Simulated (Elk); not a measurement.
Bonding profile in LaTe

```
CELL_PARAMETERS angstrom
3.93609 0.00000 0.00000
0.00000 3.93609 0.00000
0.00000 0.00000 3.93609
ATOMIC_POSITIONS crystal
La 0.00000 0.00000 0.00000
Te 0.50000 0.50000 0.50000
```

Atom numbers follow the list: La1, Te2.

The cell is the one relaxed in the Materials Project (mp-1009008), not relaxed further here; entries there can be hypothetical.

No spin–orbit coupling, which matters for the heavy atoms here.

These are results of DFT, PBE, all-electron APW+lo, Dirac cores, scalar-relativistic bands in Elk 11.2.3 with local patches, not measurements.

The runs use a Γ-centred 8×8×8 k mesh, Fermi–Dirac smearing of 0.0544 eV, R·Kmax = 8 on the mean sphere radius, lmax = 10, no spin polarisation; local orbitals for empty d or f shells were added to the species files; no run of a second program bears this one out, and levels, gaps and moments can depend on Elk's basis and start.

The line runs from the nucleus of La1 to its nearest neighbour, Te2 or a periodic image of it, 3.409 Å away.

Sphere radii: La 2.80, Te 2.60 bohr.

The ELF can kink where the line crosses a sphere's surface.

Rows next to the minimum are withheld:

```tsv
x (Å)	density (e/Å³)	ELF
0.116	947	0.71
0.347	42.6	0.77
0.578	5.11	0.28
0.809	1.73	0.61
1.040	0.703	0.67
2.195	0.371	0.66
2.427	0.677	0.39
2.658	1.83	0.27
2.889	10.5	0.69
3.120	41.5	0.26
```

**Question.** Where is the density lowest on the line, and how low?

**Answer.** 0.15 e/Å³, about 1.62 Å from La1, where the ELF is 0.15.

Run time: the Elk run behind this (2 atoms in its input) took 33 s (wall time) on one thread of Arm Neoverse V1. Launch command: `OMP_NUM_THREADS=1 elk`. The host was shared with other jobs, which can slow a run.
